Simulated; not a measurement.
## Ga2O3: Pb on a Ga site

Level of theory: PBE, collinear spin where a state has unpaired electrons to hold, scalar-relativistic; plane waves to 420 eV (PAW set soft_2), k-mesh 2×2×2 shifted by half a step.

The relaxed host crystal (Kohn–Sham gap 2.01 eV over the whole zone):

```
Ga O
1.0
     6.22706   -1.54163    0.00623
     6.22706    1.54163    0.00623
    -1.39797    0.00000    5.70892
Ga O
4 6
Direct
  0.34150 0.34150 0.68582
  0.65850 0.65850 0.31418
  0.91007 0.91007 0.20527
  0.08993 0.08993 0.79473
  0.50397 0.50397 0.74331
  0.49603 0.49603 0.25669
  0.82630 0.82630 0.43566
  0.17370 0.17370 0.56434
  0.16351 0.16351 0.10920
  0.83649 0.83649 0.89080
```

Supercell of 40 atoms, rows of the matrix [[0,-1,-1],[-2,1,0],[-2,2,-1]] times the cell vectors; Pb on a Ga site at (0.341, 0.341, 0.686) in fractions of the cell above. Atoms are relaxed at the host's cell; charged cells sit in a uniform background.

The defect was relaxed in the charges 0, -1. Distances from the Pb atom (Å), by shell of the perfect crystal:

| shell | perfect crystal | state A | state B |
| --- | --- | --- | --- |
| 3 O | 1.97 | 2.34 (2.29 to 2.38) | 2.22 (2.21 to 2.23) |
| 1 O | 2.04 | 2.46 | 2.32 |
| 2 O | 2.11 | 2.48 | 2.36 |
| 2 Ga | 3.08 | 3.15 | 3.16 |

| state | moment of the cell (μB) | moment on Pb (μB) | gap of the cell on the mesh (eV) | carriers |
| --- | --- | --- | --- | --- |
| A | 0.00 | 0.00 | 1.70 | none in the bands |
| B | 0.00 | 0.00 | 0.00 | in a band of the host or near its edge |

On this mesh the host's own supercell has a gap of 2.96 eV.

Q: Which state has which charge?

A: A has charge -1; B has charge 0.

At charge 0 a carrier lies in a band of the host or at its edge (levels aligned by the semicore states), so it isn't shown to be bound to the defect (semilocal functionals spread carriers too far and can miss a bound one), and no level is taken from that state.

No formation energy is given, since the neutral cell holds a carrier in a band.

Caveats: at charge 0: bands were filled unevenly over the k points at some point of the run, net starting moment lost, the odd electron ends without a moment, so a state with one unpaired electron may lie lower; semilocal functionals make gaps too small, which shifts levels too; small supercell, so energies and levels can be off by tenths of an eV; only one start was made, so other minima are possible.

Adding an electron to the neutral cell lengthens every listed Pb–O distance, while the Pb–Ga distance barely changes. This is what is expected if the charge enters an antibonding combination of Pb 6s and O 2p. The negative state then corresponds to Pb(II) with a filled 6s shell, whose larger size pushes the oxygens outward on a site made for the much smaller Ga(III). The expansion is fairly even across the oxygen shells, which suggests that the surrounding lattice largely suppresses the off-centre distortion often associated with the Pb(II) lone pair. The narrower gap of this state, 1.70 eV against 2.96 eV for the host on the same mesh, probably reflects a filled Pb 6s–O 2p level above the valence band.

The neutral state is less clear-cut. Its shorter bonds fit a less occupied 6s shell, but don't by themselves separate Pb(III) from Pb(IV) with an electron in the conduction band. Whether Pb acts as a donor here remains open without the positive charge state.

Timing: 6 of the runs behind this took 5.7 s to 3.7 min of wall time each (median 50 s), on 8 threads of Arm Neoverse V2. Among them: PBE single point (40 atoms), 5.7 s; PBE cell relaxation (10 atoms), 33 s; PBE relaxation (2 runs, 40 atoms), 67 s to 2.3 min each; PBE phonon run, 3.7 min. Launch command: `dft run input.yaml --threads 8 --pin off --max-ram 16384MiB --backend cpu --events-out ev --progress --plain --runs-dir out`. The times give a sense of scale, and aren't a controlled comparison. The machines were shared with other jobs. The program was a development build.
